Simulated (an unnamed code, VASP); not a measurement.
**GeS: VASP beside the unnamed code**

```
Ge S
1.0
     1.89464   -5.41613    0.00000
     1.89464    5.41613    0.00000
     0.00000    0.00000    3.78292
Ge S
2 2
Direct
  0.13830 0.86170 0.25000
  0.86170 0.13830 0.75000
  0.35090 0.64910 0.25000
  0.64910 0.35090 0.75000
```

Change from the starting cell: volume scaled by 0.94.

Alike in both runs: task single point; functional PBE; k mesh 7 × 7 × 7; occupations fermi-dirac, width 0.05 eV; no spin polarisation.

|  | VASP | unnamed code |
| --- | --- | --- |
| version | VASP 6.6.1 | unnamed code |
| potentials or method | VASP PAW PBE potentials, release 64 (Ge_d, S) | unnamed-code PAW |
| plane-wave cutoff (eV) | 520 | 420 |
| valence electrons in the cell | 40 | 40 |

|  | VASP | unnamed code | unnamed code less VASP |
| --- | --- | --- | --- |
| gap on the k mesh at the Fermi level (eV) | 0.56 | 0.56 | +0.005 |
| least direct gap on the mesh (eV) | 1.22 | 1.23 | +0.001 |
| pressure (GPa) | 6.1 | 6.2 | +0.08 |
| largest component of the traceless stress (GPa) | 1.20 | 1.31 | +0.113 |
| rms of the force components (eV/Å) | 0.387 | 0.394 | +0.0075 |

Atom by atom the forces differ by 0.008 eV/Å (rms over components). With one functional, cell and mesh, what is left measures potentials, basis and numerics.

Caveats: an odd mesh through Γ misses points on the zone boundary, where band edges often lie (VASP); odd divisions of the mesh miss points on the zone boundary, where band edges often lie, so the gap on the mesh can be too wide (unnamed code).

Run times:

|  | VASP | unnamed code |
| --- | --- | --- |
| wall time | not given | 3.6 s |
| run on | 1 core | 2 threads |
| processor | AMD EPYC 7R43 (Zen 3) | Arm Neoverse V2 |
| launch command | `mpirun -np 1 vasp_std > vasp.out` | `dft run input.yaml --threads 2 --pin off --max-ram 5120MiB --backend cpu --events-out ev --progress --plain --runs-dir out` |

Each run was timed once on a host shared with other jobs, which can slow it. A run may also have computed things that aren't shown. The unnamed code was a development build.
